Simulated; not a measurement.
TlF: what symmetry allows forces and stress to be

```xyz
2
Lattice="0.0000 2.7475 3.0400 2.5900 0.0000 3.0400 2.5900 2.7475 0.0000" Properties=species:S:1:pos:R:3 pbc="T T T"
Tl    0.0000    0.3750    0.0000
F     2.5900    2.7475    3.0400
```

These are results of an electronic-structure code, DFT PBEsol, scalar-relativistic, plane waves, PAW, not measurements.

Plane waves to 420 eV, a k mesh through Γ of 8×8×8 on the computed 2-atom cell and Gaussian smearing (0.02 eV); no spin polarisation.

This distorted cell has space group Fmm2, with 4 operations.

Q: Without a calculation: in which directions can each atom feel a force?

A: A force must be left unchanged by every operation that keeps its atom in place, so it lies in the space that those operations leave fixed. Atoms that the group maps onto each other feel forces of one size.
| atom | site symmetry | operations at the site | equivalent to atom | allowed force (Cartesian) |
| --- | --- | --- | --- | --- |
| Tl1 | mm2 | 4 | 1 | along (0.00, 1.00, 0.00) |
| F2 | mm2 | 4 | 2 | along (0.00, 1.00, 0.00) |

That leaves 2 independent force components of 6, tied by 1 condition that the forces sum to zero, so 1 remains. A relaxation in this cell that keeps the symmetry moves the atoms in these directions alone.

Q: And the stress tensor?

A: It must be invariant under the point group, which leaves 3 independent components: yz, xz, xy vanish.

Q: Do the computed values obey this?

A: Yes. Forces (eV/Å):
```
Tl1  0.000 -0.374  0.000
F2   0.000  0.374  0.000
```

Stress (GPa, compression positive, xx yy zz yz xz xy): 3.95 4.55 -1.66 0.00 0.00 0.00. The program imposes the same operations on density, forces and stress, so this confirms the analysis and is no independent test of the calculation.

Spin–orbit coupling is left out, which can shift energies with elements as heavy as these.

Cost: the PBEsol single point behind this (2 atoms in its input) took 13 s on one thread (processor not recorded). Launch command: `dft run input.yaml --threads 1 --pin off --max-ram 1331MiB --backend cpu --events-out ev --progress --plain --runs-dir out`. The program was a development build.
